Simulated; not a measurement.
# LiInSi₂O₆: Coordination and O-17 quadrupole coupling

Cell: an entry of the Crystallography Open Database (COD), ions relaxed with PBE at fixed cell.

```cif
data_LiInSi2O6
_symmetry_space_group_name_H-M 'C2/c'
_symmetry_Int_Tables_number 15
_cell_length_a 9.8070
_cell_length_b 9.0550
_cell_length_c 5.3830
_cell_angle_alpha 90.000
_cell_angle_beta 110.490
_cell_angle_gamma 90.000
loop_
_atom_site_label
_atom_site_type_symbol
_atom_site_symmetry_multiplicity
_atom_site_Wyckoff_symbol
_atom_site_fract_x
_atom_site_fract_y
_atom_site_fract_z
Li Li 4 e 0.5000 0.7426 0.7500
In In 4 e 0.5000 0.3906 0.7500
Si Si 8 f 0.3031 0.0848 0.7799
O9 O 8 f 0.1233 0.0836 0.6651
O13 O 8 f 0.3732 0.2441 0.8776
O17 O 8 f 0.3561 0.0260 0.5386
```

One atom of each set is listed; the run and its k-mesh use a cell of 20 atoms with edges of 6.67, 6.67, 5.38 Å.

Method: Kohn–Sham DFT, PBE, plane waves and PAW, scalar-relativistic, 420 eV cutoff, Γ-centred 4×4×4 k-points, Fermi–Dirac smearing 0.02 eV.

Q(O-17) = -25.58 mb.

**Question.** Order the O environments from the weakest to the strongest quadrupole coupling.
A. O17: 2 Si at 1.65 Å, angle 140°; also 2 Li at 2.96–3.21 Å
B. O13: 1 Si at 1.61 Å, 1 Li at 1.96 Å, 1 In at 2.09 Å
C. O9: 1 Si at 1.65 Å, 1 Li at 2.03 Å, 2 In at 2.15–2.26 Å

**Answer.** C (3.50 MHz, η = 0.79), B (4.41 MHz, η = 0.36), A (5.69 MHz, η = 0.19).

At O17 V_zz runs parallel to the line that joins its two neighbours (within 4°). Like point charges on the first shell alone (each adding as 1/d³) would give the same order, so the shape of the shell goes a long way to explain it.

At this cell the principal stresses reach 5 GPa in size with PBE, which can matter for small gradients. Without spin–orbit coupling (the program notes it for In) the gradients can shift by some per cent, and by up to a factor of two, as the program warns.

Timing: the run behind this (20 atoms in its input) needed 88 s of wall time on 4 threads of Intel Xeon Platinum 8259CL (Skylake/Cascade Lake). The command was `dft run input.yaml --threads 4 --pin off --max-ram 8192MiB --backend cpu --events-out ev --progress --plain --runs-dir out`. The host was shared, so the time is rough. The program was a development build.
